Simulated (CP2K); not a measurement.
## TiPt under changes of volume

One of the cells (16.261 Å³/atom); the others are scaled copies at fixed shape and fractional positions:

```xyz
2
Lattice="3.1920 0.0000 0.0000 0.0000 3.1920 0.0000 0.0000 0.0000 3.1920" Properties=species:S:1:pos:R:3 pbc="T T T"
Pt    0.0000    0.0000    0.0000
Ti    1.5960    1.5960    1.5960
```

```yaml
Program: CP2K 2026.2
Functional: PBEsol
Potentials_or_basis: POTENTIAL_UZH Pt GTH-PBE-q18, Ti GTH-PBE-q12; TZVP-MOLOPT-PBE-GTH basis
Density_cutoff: 6123 eV
k_mesh: 8 × 8 × 8
Occupations: fermi-dirac, width 0.05 eV
Spin: no spin polarisation
```

```tsv
volume (Å³/atom)	energy over the lowest point (meV/atom)	pressure (GPa)
15.286	1.72	3.2
15.611	0.00	-1.2
15.936	6.56	-5.1
16.261	20.61	-8.6
16.587	41.36	-11.7
16.912	?	?
17.237	99.99	-16.9
```

**Question.** What does the run at 16.912 Å³/atom give?

**Answer.** Energy over the lowest point 68.04 meV/atom; pressure -14.5 GPa.

Worked out: A Birch-Murnaghan fit of order 3 (a polynomial in V^(-2/3)) to the other rows has its minimum at 15.51 Å³/atom with B0 = V·E''(V) = 202 GPa and B' = 4.3. It gives 68.01 meV/atom at 16.912 Å³/atom, against the run's 68.04, and -dE/dV = -14.5 GPa, against -14.5.

Energies are extrapolated to zero smearing.

Caveats: the potentials were made for another functional, which shifts forces and pressure; the basis of atomic orbitals isn't converged, which shifts pressures, moduli and gaps.

Time and hardware: 7 timed runs behind this (PBEsol single point; inputs of 2 atoms) took 44 to 59 s of wall time each (median 47 s), on one thread of Arm Neoverse V2. Launch command: `OMP_NUM_THREADS=1 cp2k.psmp -i tipt_eos.inp -o tipt_eos.out`. The hosts were shared with other jobs, which can slow a run.
